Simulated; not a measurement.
Input file:

```yaml
crystal:
  lattice:
    - [4.1367924318, 0.0, 0.0]
    - [-2.0683962159, 3.5825673361, 0.0]
    - [0.0, 0.0, 26.8218690679]
  atoms:
    - { symbol: Sn, position: [0.3333333333, 0.6666666667, 0.2796225715] }
    - { symbol: S, position: [0.6666666667, 0.3333333333, 0.342587551] }
    - { symbol: Sn, position: [0.0, 0.0, 0.4055525306] }
    - { symbol: S, position: [0.3333333333, 0.6666666667, 0.4685175102] }
    - { symbol: Sn, position: [0.6666666667, 0.3333333333, 0.5314824898] }
    - { symbol: S, position: [0.0, 0.0, 0.5944474694] }
    - { symbol: Sn, position: [0.3333333333, 0.6666666667, 0.657412449] }
    - { symbol: S, position: [0.6666666667, 0.3333333333, 0.7203774285] }
basis:
  ecutwfc: 420
kpoints:
  mp_grid: { grid: [9, 9, 1] }
hamiltonian:
  xc: pbe
scf:
  occupations: { method: gaussian, width: 0.05 }
output:
  forces: true
  eigenvalues: true
  write_density: true
  write_potential: true
  elf: true
  volumetric_format: npy
relax:
  adjacent_minimum: "off"
  f_tol: 0.02
  max_steps: 60
efield:
  axis: 3
  dipole_correction: true
  ramp_width: 0.04
```

Run as
```bash
dft run input.yaml --threads 1 --pin off --max-ram 2560MiB --backend cpu --events-out ev --progress --plain --runs-dir out
```

The calculation used DFT PBE, scalar-relativistic, plane waves, PAW.

From the run's log, abridged (final results; tables in files aren't shown):

```
WARN: The output density's exchange-correlation potential varies sharply where the density is thin. Do not read a vacuum level from v_tot or v_xc, or from such a field of the output density. On a cell that repeats whose density bears no net charge and no dipole along the vacuum's axis use v_es (v_loc + v_h of the components); under efield.dipole_correction with no amplitude use v_es + v_field, which holds any external_charges[].barrier, or the levels of the report's work_function block, which leave it out; under a non-zero efield.amplitude the vacuum is tilted and has no level; on a cell that repeats and bears such a dipole with no correction it is tilted too, and efield.dipole_correction wi ...
SCF converged after 7 iterations
Free energy (F): -27707.539314 eV
Harris-Foulkes:  -27707.539314 eV  (|F-HF|=1.80e-8)
Internal energy: -27707.533130 eV  (E = F + TS)
E sigma→0 (E₀):  -27707.536222 eV
Entropy (-TS):   -0.006184 eV (-0.773 meV/atom)
Fermi energy:    1.885848 eV
Dipole field:    D = -0.094412 V/Å  (p = -0.207402 e·Å, saw-weighted, corrected)
Work function:   Φ+ = 5.9465 eV   Φ− = 3.4141 eV
Levels:          The Fermi level and band energies are counted from a zero that moves with the ramp; work functions are not
--- Per-component energies (eV) ---
  E_band       = -941.035267
  E_kinetic    = 1158.579352
  E_local      = -41624.485466  (includes V_loc(G=0)·N_el)
  E_nonlocal   = -16.685593
  E_hartree    = 20846.869344
  E_xc         = -1916.303540
  E_vxc        = -728.878033  (∫ρ·V_xc dr)
  E_paw        = -18934.293492  (= ΣΔE_a)
  E_vpaw       = -1421.343619  (= ΣTr[D̂ρ^β])
  E_aug_tail   = 0.000005  (compensation charges beyond the density's cutoff)
  E_efield     = 0.009791  (sawtooth field / dipole correction)
  E_vefield    = -1.946888  (∫n·V_field dr)
  E_ewald      = 12778.776468
  E_smearing   = -0.006184  (= −TS)
--- Forces (eV/Å), atoms counted from 1 ---
  atom   1  Sn     0.00000000     0.00000000     0.01137215
  atom   2  S      0.00000000     0.00000000    -0.01183203
  atom   3  Sn     0.00000000     0.00000000     0.01163934
  atom   4  S      0.00000000     0.00000000    -0.00900632
  atom   5  Sn     0.00000000     0.00000000    -0.00323748
  atom   6  S      0.00000000     0.00000000     0.00058101
  atom   7  Sn     0.00000000     0.00000000     0.00380388
  atom   8  S      0.00000000     0.00000000    -0.00329221
--- Band table (eV; the first three rows and the last of 12) ---
  k-point 0: bands = ["-20.4904", "-20.4904", "-20.4380", "-20.4380", "-20.4327", "-20.0071", "-20.0071", "-19.9868", "-19.9807", "-19.9807", "-19.6251", "-19.6251", "-19.6053", "-19.5987", "-19.5987", "-19.1530", "-19.1530", "-19.1376", "-19.1288", "-19.1288", "-12.2557", "-11.6869", "-11.2657", "-10.6147", "-5.7465", "-4.9451", "-4.1622", "-3.2813", "-1.3121", "-1.3121", "-0.7729", "-0.7729", "-0.5054", "-0.3805", "-0.3805", "0.2313", "0.2313", "0.3025", "0.9577", "1.4775", "1.6658", "3.2704", "3.7245", "3.7245", "3.9688", "4.4266", "4.4266", "4.7624"]
  k-point 1: bands = ["-20.4914", "-20.4880", "-20.4397", "-20.4383", "-20.4310", "-20.0085", "-20.0048", "-19.9854", "-19.9818", "-19.9808", "-19.6264", "-19.6228", "-19.6039", "-19.5998", "-19.5989", "-19.1549", "-19.1509", "-19.1359", "-19.1299", "-19.1288", "-12.1806", "-11.6133", "-11.1942", "-10.5441", "-5.6892", "-4.9560", "-4.2930", "-3.5038", "-1.7502", "-1.4360", "-1.2213", "-0.8876", "-0.7836", "-0.4854", "-0.4070", "-0.1401", "0.1322", "0.5654", "1.1977", "1.8695", "1.9350", "2.9126", "3.5547", "3.8866", "4.2101", "4.3420", "4.5667", "4.8018"]
  k-point 2: bands = ["-20.4943", "-20.4819", "-20.4434", "-20.4389", "-20.4270", "-20.0123", "-19.9992", "-19.9859", "-19.9811", "-19.9805", "-19.6303", "-19.6171", "-19.6039", "-19.5991", "-19.5989", "-19.1598", "-19.1459", "-19.1339", "-19.1299", "-19.1283", "-11.9755", "-11.4128", "-11.0004", "-10.3526", "-5.6063", "-5.1043", "-4.6389", "-3.9705", "-2.5046", "-1.8530", "-1.7152", "-1.2742", "-1.1497", "-0.7270", "-0.4904", "-0.2605", "-0.0980", "0.4142", "0.9908", "1.8228", "2.2725", "3.2350", "3.5332", "4.0604", "4.1421", "4.5118", "4.8060", "4.8172"]
  k-point 11: bands = ["-20.4927", "-20.4766", "-20.4463", "-20.4447", "-20.4188", "-20.0134", "-19.9961", "-19.9858", "-19.9847", "-19.9731", "-19.6315", "-19.6138", "-19.6039", "-19.6027", "-19.5915", "-19.1635", "-19.1444", "-19.1307", "-19.1302", "-19.1230", "-11.3669", "-10.8222", "-10.4346", "-9.7921", "-6.0910", "-5.7136", "-5.3144", "-4.8279", "-3.2878", "-2.9894", "-2.5526", "-2.0045", "-1.9225", "-1.5565", "-0.9772", "-0.6120", "-0.4142", "-0.0392", "0.5330", "1.1264", "2.8450", "3.3047", "3.8316", "4.4011", "4.4116", "4.7520", "5.1484", "5.3891"]
--- Relaxed structure (8 steps of the walk, 8 accepted, 0 SCFs on fresh bases) ---
  F+E_penalty+E_count = -27707.53931399 eV   max|allowed force component| = 1.184e-2 eV/Å
  atoms:
    - { symbol: Sn, position: [0.33333333, 0.66666666, 0.26987035] }
    - { symbol: S, position: [0.66666666, 0.33333333, 0.31894321] }
    - { symbol: Sn, position: [0.0, 0.0, 0.40643504] }
    - { symbol: S, position: [0.33333333, 0.66666666, 0.45574953] }
    - { symbol: Sn, position: [0.66666666, 0.33333333, 0.54415757] }
    - { symbol: S, position: [0.0, 0.0, 0.59322190] }
    - { symbol: Sn, position: [0.33333333, 0.66666666, 0.68246812] }
    - { symbol: S, position: [0.66666666, 0.33333333, 0.72915423] }
```

The relaxation met its thresholds.

Time: 3.6 min on 1 thread of Arm Neoverse V2, with other jobs on the host, peak memory 0.58 GiB.